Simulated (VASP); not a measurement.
# Mg₂Ge (strained database structure): one PBE single-point calculation in two programs

```
Mg Ge
1.0
     0.00000    3.09334    3.21624
     3.09334    0.00000    3.21624
     3.09334    3.09334    0.00000
Mg Ge
2 1
Direct
  0.75000 0.75000 0.75000
  0.25000 0.25000 0.25000
  0.00000 0.00000 0.00000
```

Each program uses its own PAW datasets. VASP's cell holds 18 valence electrons and the unnamed code's 34. The unnamed code's stress includes a Pulay correction; VASP's doesn't.

Cutoffs: 520 eV in VASP, 420 eV in the unnamed code. k meshes: 8×8×8 and 8×8×8.

```json
{"": "gap between bands v and c", "VASP": "-0.02 eV (bands overlap: a metal)", "unnamed code": "-0.02 eV (bands overlap: a metal)"}
{"": "least direct gap", "VASP": "1.28 eV", "unnamed code": "1.28 eV"}
{"": "pressure", "VASP": "4.0 GPa", "unnamed code": "4.2 GPa"}
```

Band v is the last that the valence electrons fill when counted band by band, and c is the next. Levels in eV from the top of v, the unnamed code:

| point | v−1 | v | c | c+1 |
| --- | --- | --- | --- | --- |
| Γ | 0.00 | 0.00 | 1.28 | 2.81 |
| X | -2.26 | -2.17 | -0.02 | 0.48 |
| K | -3.64 | -1.64 | 0.88 | 3.51 |
| L | -0.96 | -0.67 | 1.13 | 2.70 |
| W | -3.72 | -2.87 | 2.85 | 3.86 |

VASP:

```json
{"point": "Γ", "v−1": "0.00", "v": "0.00", "c": "1.28", "c+1": "2.81"}
{"point": "X", "v−1": "-2.27", "v": "-2.17", "c": "-0.02", "c+1": "0.47"}
{"point": "K", "v−1": "-3.64", "v": "-1.65", "c": "0.88", "c+1": "3.51"}
{"point": "L", "v−1": "-0.96", "v": "-0.67", "c": "1.12", "c+1": "2.70"}
{"point": "W", "v−1": "-3.72", "v": "-2.88", "c": "2.85", "c+1": "3.86"}
```

Time and hardware: the PBE single point behind this (3 atoms in its input) took 70 s on one MPI rank of Intel Xeon Platinum 8488C. The command was `mpirun -np 1 vasp_std`. The host was shared with other jobs, which can slow a run.
